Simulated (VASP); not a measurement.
NbRh:

```
Rh Nb
1.0
     4.51000    0.00000    0.00000
     0.00000    2.81300    0.00000
     0.00000    0.00000    4.80800
Rh Nb
2 2
Direct
  0.75000 0.50000 0.32800
  0.25000 0.50000 0.67200
  0.75000 0.00000 0.81800
  0.25000 0.00000 0.18200
```

| Property | Result |
| --- | --- |
| Program | VASP 6.6.1 |
| Task | relaxation of cell and atoms |
| Functional | PBE |
| Potentials or basis | VASP PAW PBE potentials, release 64 (Rh_pv, Nb_sv) |
| Cutoff | 600 eV |
| k mesh | 5 × 7 × 5 |
| Occupations | fermi-dirac, width 0.05 eV |
| Spin | no spin polarisation |

At the start: pressure 10.0 GPa; volume 15.25 Å³/atom.

How do energy, volume and symmetry change on relaxing?

Over 26 steps the energy falls by 42.9 meV/atom and the volume is 15.94 Å³/atom (+4.6 %); space group Pmma (No. 51, to 0.05 Å).

Step by step:
| step | energy change (eV) | largest force (eV/Å) | pressure (GPa) | volume (Å³) |
| --- | --- | --- | --- | --- |
| 1 | 0.0000 | 0.7371 | 10.01 | 61.00 |
| 2 | 0.2056 | 0.4280 | -16.56 | 69.78 |
| 3 | -0.1086 | 0.5155 | -1.69 | 64.08 |
| 4 | -0.1087 | 0.5216 | -1.33 | 63.97 |
| 5 | -0.1460 | 0.2807 | -0.20 | 63.69 |
| 6 | -0.1516 | 0.2057 | 0.56 | 63.54 |
| 7 | -0.1665 | 0.1318 | -0.62 | 63.91 |
| 8 | -0.1690 | 0.0909 | -1.24 | 64.13 |
| 9 | -0.1656 | 0.0406 | 2.43 | 63.11 |
| 10 | -0.1712 | 0.0504 | 0.13 | 63.73 |
| 11 | -0.1712 | 0.0454 | 0.16 | 63.72 |
| 12 | -0.1717 | 0.0138 | 0.11 | 63.75 |
| 13 | -0.1717 | 0.0079 | 0.09 | 63.77 |
| 14 | -0.1717 | 0.0043 | -0.19 | 63.85 |
| 15 | -0.1717 | 0.0065 | -0.01 | 63.79 |
| 16 | -0.1717 | 0.0044 | 0.00 | 63.80 |
| 17 | -0.1717 | 0.0031 | -0.12 | 63.82 |
| 18 | -0.1717 | 0.0058 | -0.01 | 63.80 |
| 19 | -0.1717 | 0.0033 | -0.05 | 63.81 |
| 20 | -0.1717 | 0.0050 | -0.09 | 63.81 |
| 21 | -0.1717 | 0.0054 | -0.07 | 63.81 |
| 22 | -0.1717 | 0.0015 | 0.15 | 63.74 |
| 23 | -0.1717 | 0.0049 | -0.01 | 63.79 |
| 24 | -0.1717 | 0.0029 | -0.03 | 63.79 |
| 25 | -0.1717 | 0.0021 | 0.08 | 63.76 |
| 26 | -0.1717 | 0.0043 | 0.00 | 63.78 |

Final structure:
```yaml
crystal:
  lattice:
    - [4.59114, 0.00000, 0.00000]
    - [0.00000, 2.83399, 0.00000]
    - [0.00000, 0.00000, 4.90170]
  atoms:
    - { symbol: Rh, position: [0.75000, 0.50000, 0.31168] }
    - { symbol: Rh, position: [0.25000, 0.50000, 0.68832] }
    - { symbol: Nb, position: [0.75000, 0.00000, 0.80249] }
    - { symbol: Nb, position: [0.25000, 0.00000, 0.19751] }
```

Time and hardware: the PBE cell relaxation behind this (4 atoms in its input) needed 17 min of wall time on one MPI rank of AMD EPYC 9R45 (Zen 5). Launch command: `mpirun -np 1 vasp_std > vasp.out`. The host was shared with other jobs.
